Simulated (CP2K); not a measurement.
PdPt under changes of volume

One of the cells (15.117 Å³/atom); the others are scaled copies at fixed shape and fractional positions:

```
CELL_PARAMETERS angstrom
4.83205 0.00000 0.00000
4.03992 2.65099 0.00000
4.03992 1.20715 2.36020
ATOMIC_POSITIONS crystal
Pt 0.50000 0.50000 0.50000
Pd 0.00000 0.00000 0.00000
```

The cell comes from a database or a generator and needn't be the stable form of this composition.

| Property | Result |
| --- | --- |
| Program | CP2K 2026.2 |
| Functional | PBEsol |
| Potentials or basis | POTENTIAL_UZH Pt GTH-PBE-q18, Pd GTH-PBE-q18; TZVP-MOLOPT-PBE-GTH basis |
| Density cutoff | 6803 eV |
| k mesh | 11 × 11 × 11 |
| Occupations | fermi-dirac, width 0.05 eV |
| Spin | no spin polarisation |

| volume (Å³/atom) | energy over the lowest point (meV/atom) | pressure (GPa) |
| --- | --- | --- |
| 14.210 | 21.80 | 12.1 |
| 14.512 | 5.34 | 5.8 |
| 14.814 | 0.00 | 0.3 |
| 15.117 | 4.40 | -4.6 |
| 15.419 | ? | ? |
| 15.721 | 37.78 | -12.5 |
| 16.024 | 64.77 | -15.7 |

**Question.** What does the run at 15.419 Å³/atom give?

**Answer.** Energy over the lowest point 17.35 meV/atom; pressure -8.8 GPa.

Worked out: A Birch-Murnaghan fit of order 3 (a polynomial in V^(-2/3)) to the other rows has its minimum at 14.82 Å³/atom with B0 = V·E''(V) = 252 GPa and B' = 5.5 at fixed shape and positions, which overstates the stiffness. It gives 17.37 meV/atom at 15.419 Å³/atom, against the run's 17.35, and -dE/dV = -8.9 GPa, against -8.8.

Energies are extrapolated to zero smearing.

Caveats: the potentials were made for another functional, which shifts forces and pressure; the basis of atomic orbitals isn't converged, which shifts pressures, moduli and gaps.

Time and hardware: 7 timed runs behind this (PBEsol single point; inputs of 2 atoms) took 3.2 to 5.2 min of wall time each (median 4.5 min), on one thread of Arm Neoverse V2. Launch command: `OMP_NUM_THREADS=1 cp2k.psmp -i pdpt_eos.inp -o pdpt_eos.out`. The hosts were shared with other jobs.
